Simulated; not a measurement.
## Si3N4: a ladder of calculations

Cell of run 1: a structure deposited in the COD, taken as it stands.

Space group P31c (No. 159); a = 7.7660, c = 5.6297 Å, γ = 120.00°.

```csv
site,Wyckoff,site symmetry,x,y,z
Si1,6c,1,0.0781,0.5071,0.6764
Si7,6c,1,0.2530,0.1679,0.4600
N13,2a,3..,0.0000,0.0000,0.5000
N15,2b,3..,0.3333,0.6667,0.6300
N17,6c,1,0.6530,0.6115,0.4525
N23,6c,1,0.3160,0.3191,0.7205
```

One atom of each set is listed.

Relaxed positions (PBE, cell held):

Si1 (0.0824, 0.5118, 0.6789)
Si7 (0.2536, 0.1677, 0.4719)
N13 (0.0000, 0.0000, 0.4731)
N15 (0.3333, 0.6667, 0.6208)
N17 (0.6559, 0.6101, 0.4519)
N23 (0.3162, 0.3187, 0.7188)

All runs are DFT with the program (plane waves and PAW, scalar-relativistic unless spin–orbit coupling is named, Γ-centred meshes, Fermi–Dirac smearing where given) in this cell.

Run 1: PBE, atoms as given; 420 eV, 4×4×5 k-points, smearing 0.02 eV.
Run 2: PBE, atoms relaxed; 420 eV, 4×4×5 k-points, smearing 0.02 eV.
Run 3: r2SCAN, at the relaxed atoms; 500 eV, 4×4×5 k-points, smearing 0.02 eV.
Run 4: PBE, gradients read without the response of the cores, at the relaxed atoms; 420 eV, 4×4×5 k-points, smearing 0.02 eV.

```json
{"run": "1", "Si1 V_zz (η)": "-2.66 (0.81)", "Si7 V_zz (η)": "-2.49 (0.54)", "N13 V_zz (η)": "-5.15 (0.00)", "N15 V_zz (η)": "-4.16 (0.00)", "N17 V_zz (η)": "-4.46 (0.14)"}
{"run": "2", "Si1 V_zz (η)": "1.54 (1.00)", "Si7 V_zz (η)": "0.86 (0.73)", "N13 V_zz (η)": "-5.53 (0.00)", "N15 V_zz (η)": "-3.83 (0.00)", "N17 V_zz (η)": "-4.58 (0.12)"}
{"run": "3", "Si1 V_zz (η)": "1.57 (0.99)", "Si7 V_zz (η)": "0.87 (0.76)", "N13 V_zz (η)": "-5.64 (0.00)", "N15 V_zz (η)": "-3.77 (0.00)", "N17 V_zz (η)": "-4.55 (0.13)"}
{"run": "4", "Si1 V_zz (η)": "?", "Si7 V_zz (η)": "?", "N13 V_zz (η)": "?", "N15 V_zz (η)": "?", "N17 V_zz (η)": "?"}
```

V_zz in 10²¹ V/m²; 5 of the 6 sets of like atoms are followed.

Q: Estimate the row of run 4.

A: Si1: -1.37 (0.95); Si7: 0.80 (0.73); N13: -5.75 (0.00); N15: -3.99 (0.00); N17: -4.77 (0.13). It lies nearest to run 2, from whose tensors on these sites it differs by 0.22 at most (largest principal value of the difference, on N13). Taken one at a time, the positions of the atoms (as given or relaxed) move the tensors on these sites by up to 3.13 (largest principal value of the change, on Si7), the response of the cores by 0.22 (N13), the functional (r2SCAN with its higher cutoff) by 0.11 (N13). On some sites the largest principal value moves to another axis from run to run, and the sign of V_zz can flip with it.

In run 1 the atoms aren't at the calculated equilibrium (largest force 2.2 eV/Å).

Timing: 4 timed runs behind this (inputs of 28 atoms) took 67 s to 3.2 min of wall time each, on one thread of Arm Neoverse V1. Launch command: `dft run input.yaml --threads 1 --pin off --max-ram 2560MiB --backend cpu --events-out ev --progress --plain --runs-dir out`. The hosts were shared with other jobs. The program was a development build.
